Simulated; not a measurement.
## Calculated with an electronic-structure code: Li2CuO2, relaxation

input.yaml:

```yaml
crystal:
  lattice:
    - [0.0, 2.89917, 0.0]
    - [3.704247, 0.0, 0.0]
    - [1.852123, 1.449585, -4.752551]
  atoms:
    - { symbol: Li, position: [0.2869, 0.7869, 0.4262] }
    - { symbol: Li, position: [0.7131, 0.2131, 0.5738] }
    - { symbol: Cu, position: [0.0, 0.5, 0.0] }
    - { symbol: O, position: [0.3577, 0.3577, 0.2846] }
    - { symbol: O, position: [0.6423, 0.6423, 0.7154] }
  symmetry: { tolerance: 0.0003 }
kpoints:
  mp_grid: { grid: [6, 6, 6], shift: [0, 0, 0] }
magnetization:
  spin_polarized: false
scf:
  occupations: { method: fermi_dirac }
  lower_state_search: "off"
hamiltonian:
  pseudopotentials: { kind: paw }
  xc: pbe
basis:
  ecutwfc: 420
  fft_grid_basis: typed
relax:
  max_steps: 60
  cell: { p_target: 0.0 }
output:
  forces: true
  stress: true
  eigenvalues: true
  bader: true
  populations: true
  elf: true
  write_potential: true
  volumetric_format: npy
  dos:
    e_range: [-12, 8]
    de: 0.05
    projected: { site_lists: { Cu: [Cu], Li: [Li], O: [O] } }
checkpoint:
  read: saved_state
```

Run with:

```bash
dft run input.yaml --threads 2 --pin off --max-ram 2560MiB --backend cpu --events-out ev --progress --plain --runs-dir out
```

Origin of the cell: a database entry, scaled a little.

The smearing width isn't typed, so it takes its default of 0.1 eV.

The saved state is a converged single point of the same cell.

Steps («new basis» is an SCF on plane waves selected anew at the same cell):

| step | ΔF (meV/atom) | max force component (eV/Å) | P (GPa) | volume (Å³) | SCF iterations | step was |
| --- | --- | --- | --- | --- | --- | --- |
| 1 | 0.0 | 0.163 | -1.00 | 51.04 | 8 | accepted |
| 2 | -2.8 | 0.110 | -0.46 | 50.71 | 7 | accepted |
| 3 | -3.8 | 0.048 | 0.09 | 50.40 | 7 | accepted |
| 4 | -4.0 | 0.015 | 0.06 | 50.38 | 8 | accepted |
| 5 | -4.0 | 0.029 | -0.04 | 50.38 | 7 | accepted |
| 6 | -4.0 | 0.003 | -0.03 | 50.40 | 7 | accepted |
| 7 | -3.7 | 0.003 | -0.08 | 50.40 | 8 | new basis |
| 8 | -3.7 | 0.000 | 0.00 | 50.36 | 6 | accepted |
| 9 | -3.7 | 0.000 | 0.00 | 50.36 | 7 | new basis |

The starting structure.

Space group Immm (No. 71); the run's cell has a = 2.899 Å, b = 3.704 Å, c = 5.303 Å, α = 69.56°, β = 74.14°, γ = 90.00°. Shortest distances: Li–O 1.97 Å, Cu–O 1.98 Å, Li–Li 2.45 Å, O–O 2.71 Å, Cu–Li 2.73 Å, Cu–Cu 2.90 Å.

After:

Space group Immm (No. 71); the run's cell has a = 2.915 Å, b = 3.713 Å, c = 5.217 Å, α = 69.15°, β = 73.77°, γ = 90.00°. Shortest distances: Li–O 1.95 Å, Cu–O 1.97 Å, Li–Li 2.49 Å, O–O 2.66 Å, Cu–Li 2.73 Å, Cu–Cu 2.92 Å.

```xyz
5
Lattice="0.0000 2.9153 0.0000 3.7129 0.0000 0.0000 1.8564 1.4577 -4.6522" Properties=species:S:1:pos:R:3 pbc="T T T"
Li    3.7129    1.4577   -1.9232
Li    1.8564    2.9153   -2.7290
Cu    1.8564    0.0000    0.0000
O     1.8564    1.4577   -1.3320
O     3.7129    2.9153   -3.3201
```

```
Free energy lowered by                                                                 : 3.7 meV/atom
Volume change                                                                          : -1.34 %
Final pressure                                                                         : 0.00 GPa
Relaxation steps listed                                                                : 9
Formation energy (elements under the same functional, gases as molecules, uncorrected) : -1.358 eV/atom
```

Caveats: no moments, though an odd count or open d shells may carry them; the k mesh is coarse if the cell is a metal; the relaxation held the start's symmetry, so the end may be a saddle point.

The run took 60 s of wall time on 2 CPU thread(s) of a shared host, from a saved density.
